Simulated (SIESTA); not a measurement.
Mg2Ge:

```
CELL_PARAMETERS angstrom
0.00000 3.18900 3.18900
3.18900 0.00000 3.18900
3.18900 3.18900 0.00000
ATOMIC_POSITIONS crystal
Ge 0.00000 0.00000 0.00000
Mg 0.75000 0.75000 0.75000
Mg 0.25000 0.25000 0.25000
```

Base run:

| Quantity | Value |
| --- | --- |
| Program | SIESTA 5.4.2 |
| Functional | PBEsol |
| Potentials or basis | PseudoDojo 0.4 standard (PBEsol files) |
| Basis | DZP (energy shift 0.003 Ry; two zetas on semicore shells) |
| Grid cutoff | 800 Ry |
| Energy shift | 0.003 Ry |
| k mesh | 7 × 7 × 7 |
| Occupations | fermi-dirac, width 0.05 eV |
| Spin | no spin polarisation |

Its results: band gap on the k mesh 0.16 eV, indirect (least direct gap 0.89 eV); pressure 0.5 GPa.

**Question.** The run is repeated on the same cell with these changes: functional from PBEsol to LDA; potentials or basis from PseudoDojo 0.4 standard (PBEsol files) to PseudoDojo 0.4 standard (LDA files). What comes out?

**Answer.** Band gap on the k mesh 0.23 eV, indirect (least direct gap 0.81 eV); pressure -1.3 GPa.

Caveats: the basis of atomic orbitals isn't converged, which shifts pressures, moduli and gaps; an odd mesh through Γ misses points on the zone boundary, where band edges often lie (some runs); the mesh misses the band edges, which the band path finds closer together (some runs).

Wall-clock times with 3 atoms in the input: PBEsol single point, 38 s on one thread of Arm Neoverse V2; LDA band structure, 41 s on one thread of Arm Neoverse V1. Launch command of the longer: `siesta < Mg2Ge.fdf > Mg2Ge.out 2>&1`. Each time covers all that its run computed. The hosts were shared, so the times are rough.
